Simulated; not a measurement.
Write the native input for the program that does the following.

```yaml
Task: single point
Functional: PBE
Potentials_or_basis: built-in PAW
Cutoff: "420 eV (not typed: the program's choice for these potentials)"
k_mesh: 9 × 9 × 4
Occupations: gaussian, width 0.014 eV
Spin: no spin polarisation
```

Crystal: TaSe2.

```
Ta Se
1.0
     3.50985    0.00000    0.00000
    -1.75492    3.03962    0.00000
     0.00000    0.00000    6.59960
Ta Se
1 2
Direct
  0.00000 0.00000 0.00000
  0.33333 0.66667 0.24661
  0.66667 0.33333 0.75339
```

The cell is a database's computed one.

One way to write it, as run:

input.yaml

```yaml
crystal:
  lattice:
    - [3.5098476785, 0.0, 0.0]
    - [-1.7549238393, 3.039617253, 0.0]
    - [0.0, 0.0, 6.59959885]
  atoms:
    - { symbol: Ta, position: [0.0, 0.0, 0.0] }
    - { symbol: Se, position: [0.3333333333, 0.6666666667, 0.24660727] }
    - { symbol: Se, position: [0.6666666667, 0.3333333333, 0.75339273] }
hamiltonian:
  xc: pbe
  pseudopotentials: { kind: paw }
kpoints:
  mp_grid: { grid: [9, 9, 4] }
scf:
  occupations: { method: gaussian, width: 0.014 }
output:
  forces: true
  stress: true
  eigenvalues: true
```

Potentials or basis: built-in PAW.

Run with:

```sh
$ dft run input.yaml --threads 2 --pin off --max-ram 5632MiB --backend cpu --events-out ev --progress --plain --runs-dir out
```

Results of the run:

```yaml
Pressure: 1.2 GPa
Largest_force: 0.310 eV/Å
Band_gap_on_the_k_mesh: none (metal or under the smearing width)
```

Caveat: this functional lacks dispersion, which binds the layers, so the pressure and a relaxed spacing across them are unreliable.

Wall time 1.6 s on 2 threads of Intel(R) Xeon(R) Platinum 8375C CPU @ 2.90GHz (Ice Lake) (shared host), peak memory 0.45 GiB.
